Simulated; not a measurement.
## Notes on a calculation: rocksalt-structured LaP

**What was measured.** A cell as deposited of cubic LaP (space group Fm-3m), temperature not stated, from the Crystallography Open Database (1991), has a = 6.025 Å and 27.34 Å³/atom.

The computed numbers are results of PBE, scalar-relativistic (no spin polarisation) in a plane-wave PAW code at 420 eV, 10×10×10 k-mesh, Gaussian smearing of 0.05 eV. The datasets are the program's generated set soft_2.

The start was a prototype's sites filled with these elements; the Crystallography Open Database holds the compound in this structure.

The start, 1 % over the database's volume:

```yaml
crystal:
  lattice:
    - [0.00000, 3.02251, 3.02251]
    - [3.02251, 0.00000, 3.02251]
    - [3.02251, 3.02251, 0.00000]
  atoms:
    - { symbol: La, position: [0.50000, 0.50000, 0.50000] }
    - { symbol: P, position: [0.00000, 0.00000, 0.00000] }
```

The runs in order:

```csv
run,level,k-mesh,kind,V (Å³/atom),P (GPa),E − E(final) (meV/atom),gap on the mesh (eV)
1,PBE,10×10×10,fixed cell,27.61,0.3,0.1,metal
2,PBE,10×10×10,fixed cell,27.72,0.0,0.0,metal
```

The cell is relaxed to zero pressure at this level.

The final structure (symmetry read at 0.01 Å). The structure is cubic, space group Fm-3m (No. 225). Conventional cell: a = 6.053 Å, b = 6.053 Å, c = 6.053 Å, α = 90.00°, β = 90.00°, γ = 90.00°. Around La (site symmetry m-3m) lie 6 P at 3.03 Å. P (site symmetry m-3m) is surrounded by 6 La at 3.03 Å. (Neighbours are counted to 15 % beyond the shortest distance.)

At the final geometry the gap, band path included, is zero (metallic). The equation of state gives B0 = 72 GPa and B0′ = 4.0. Against the elements' standard states, run alike and uncorrected, the formation energy is -1.59 eV/atom. 

**What lies behind the numbers.**

Formal charges La³⁺, P³⁻ balance and leave closed shells on every ion, yet the run finds no gap: the anions' valence bands overlap the cations' empty bands by 0.1 eV on the mesh. Semilocal functionals make gaps too small, by up to about 1 eV in such compounds, so the real crystal may have a narrow gap or be a semimetal.

Bader charges against formal ones: La +1.63 (+3), P −1.63 (−3). The cations give up 54 % of the formal charge; Bader charges stay under formal ones because the anions' density reaches into the cations' basins, the more so the higher the formal charge and the softer the anion.

**Against experiment.** PBE gives 6.053 Å and 27.72 Å³/atom, +1.4 % in volume (+0.5 % in length) from the database's cell. PBE usually overestimates volumes by a few per cent.

Scalar-relativistic only: spin–orbit splittings of the heavy atoms' levels are missing.

Time and hardware: 10 of the runs behind this (PBE single point; inputs of 2 atoms) took 1.9 to 12 s of wall time each (median 1.9 s), on 2 threads of Arm Neoverse N1. Launch command: `dft run input.yaml --threads 2 --pin off --max-ram 3072MiB --backend cpu --events-out ev --progress --plain --runs-dir out`. The hosts were shared with other jobs. The program was a development build.
